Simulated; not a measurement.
## MgSe: the change of pressure and energy less free atoms with volume per atom

All results are calculated. Periodic Kohn-Sham DFT of a crystal at fixed atoms; pressure and stress are positive in compression; the energy is the free energy less that of spherical unpolarised free atoms; site moments are those in the method's own spheres, positive along +z.

Cell of the first row (space group P6_3mc, No. 186):
```
CELL_PARAMETERS angstrom
4.13530 0.00000 0.00000
-2.06760 3.58130 0.00000
0.00000 0.00000 6.67760
ATOMIC_POSITIONS crystal
Mg 0.66667 0.33333 0.49831
Mg 0.33333 0.66667 0.99831
Se 0.66667 0.33333 0.87669
Se 0.33333 0.66667 0.37669
```

Settings of every row: method all-electron LAPW; functional PBE; relativity scalar; k mesh 7x7x4; filling fermi-dirac; smearing width 0.01 eV; basis error target 0.5 meV/atom; nucleus gaussian.

Atom start moment: 0 on all atoms.

Limits: the cell comes from a prototype or a list of computed structures and needn't be the stable phase.

```csv
row,volume per atom (Å³),pressure (GPa),energy less free atoms (eV/atom)
1,24.723,4.591,-3.7252
2,25.249,3.319,-3.7381
3,25.775,2.169,-3.7471
4,26.038,1.636,-3.7502
5,26.301,1.129,-3.7525
6,26.564,0.647,-3.7539
7,26.827,0.188,-3.7546
8,27.353,?,?
9,27.879,-1.437,-3.7503
```

Question: what pressure and energy less free atoms should row 8 give?

Worked fit of pressure. Take u = (V_r/V)^(2/3) − 1 with V_r = 26.169 Å³ an atom, which is twice the finite (Eulerian) strain; such expansions in the strain, on which the Birch-Murnaghan equation of state is built, carry the rest volume and the bulk modulus. The shown rows have u = 0.03862, 0.02415, 0.01016, 0.00335, -0.00335, -0.00994, -0.01642, -0.04132. Least squares give pressure = 1.3805 + 75.657 × u + 187.32 × u² + 159 × u³ GPa; a parabola predicts inner rows, each left out in turn, worse (root mean square 0.0025 against 0.00026 GPa). All shown rows lie on it to the printed digit. The pressure vanishes at u = -0.0191, or V = 26.94 Å³ an atom, and there the bulk modulus at fixed shape and fractions is B = −V dP/dV = (2/3)(1 + u) dP/du = 44.9 GPa. Letting shape and atoms relax would as a rule lower it, by much in layered, chain or molecular crystals. The withheld row has u = -0.02907, so the fit gives 1.3805 + 75.657 × (-0.02907) + 187.32 × (-0.02907)² + 159 × (-0.02907)³ = -0.664 GPa.

The calculation gave -0.665 GPa. The fit lies 0.001 GPa (0.017 % of the column's range) above it, one unit of the last digit.

Worked fit of energy less free atoms. Take u = (V_r/V)^(2/3) − 1 with V_r = 26.169 Å³ an atom, which is twice the finite (Eulerian) strain; such expansions in the strain, on which the Birch-Murnaghan equation of state is built, carry the rest volume and the bulk modulus. The shown rows have u = 0.03862, 0.02415, 0.01016, 0.00335, -0.00335, -0.00994, -0.01642, -0.04132. Least squares give energy less free atoms = −3.75144 + 0.3379 × u + 8.845 × u² eV/atom; a straight line predicts inner rows, each left out in turn, worse (root mean square 0.0043 against 2.2e-05 eV/atom). All shown rows lie on it to the printed digit. Its lowest point lies at u = -0.0191, or V = 26.94 Å³ an atom, and the curvature there gives the bulk modulus at fixed shape and fractions, B = (4/9)(1 + u)² E″(u)/V = 45 GPa. Letting shape and atoms relax would as a rule lower it, by much in layered, chain or molecular crystals. The withheld row has u = -0.02907, so the fit gives −3.75144 + 0.3379 × (-0.02907) + 8.845 × (-0.02907)² = -3.7538 eV/atom.

The calculation gave -3.7538 eV/atom. The fit meets it to the printed digit.

Timing: 9 timed runs behind this (inputs of 4 atoms) took 35 to 73 s of wall time each (median 46 s), on one thread of various Arm Neoverse and Intel Xeon processors. Launch command of the longest: `dft run input.yaml --threads 1 --pin off --max-ram 4096MiB --backend cpu --events-out ev --progress --plain --runs-dir out`. The hosts were shared, and the program was a development build.
